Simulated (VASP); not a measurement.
# InP: local potentials

InP, F-43m (no. 216), 2 atoms in the cell. PBEsol, local potentials; PAW potentials In_d, P (PBE set).

## Input

INCAR.step1:
```
PREC = Accurate
ENCUT = 700
EDIFF = 1E-6
ISMEAR = 0
SIGMA = 0.02
LASPH = T
LREAL = F
ALGO = Normal
NELM = 120
LWAVE = T
LCHARG = F
NBANDS = 16
KPAR = 2
GGA = PS
LVHAR = T
```

INCAR.step2, as INCAR.step1 but for:
```
- LWAVE = T
- LVHAR = T
+ ISTART = 1
+ LWAVE = F
+ LVTOT = T
```

KPOINTS:
```
Automatic mesh
0
Gamma
  11 11 11
  0 0 0
```

POSCAR:
```
InP
1.0
    0.0000000000      2.9305000000      2.9305000000
    2.9305000000      0.0000000000      2.9305000000
    2.9305000000      2.9305000000      0.0000000000
In P
1 1
Direct
    0.0000000000      0.0000000000      0.0000000000
    0.7500000000      0.7500000000      0.7500000000
```

Commands (each step's output is kept before the next begins):
```
cat potpaw_PBE.64/In_d/POTCAR potpaw_PBE.64/P/POTCAR > POTCAR
cp INCAR.step1 INCAR
mpirun -np 2 vasp_std > vasp.out
mv LOCPOT LOCPOT.hartree
cp INCAR.step2 INCAR
mpirun -np 2 vasp_std > vasp.out
mv LOCPOT LOCPOT.total
```

## Result

- Top filled level over the potential at the emptiest point (eV): -3.80
- Mean exchange-correlation potential (eV): -9.48
- Exchange-correlation potential at the emptiest point (eV): -4.94

Limits: the top filled level is the valence top on the mesh where the run has a gap and the Fermi level where it has none, and both move with the k mesh.

VASP 6.6.1 took 32 s on 2 cores (Intel Xeon Platinum 8259CL @ 2.50GHz (Skylake/Cascade Lake)), a shared host.
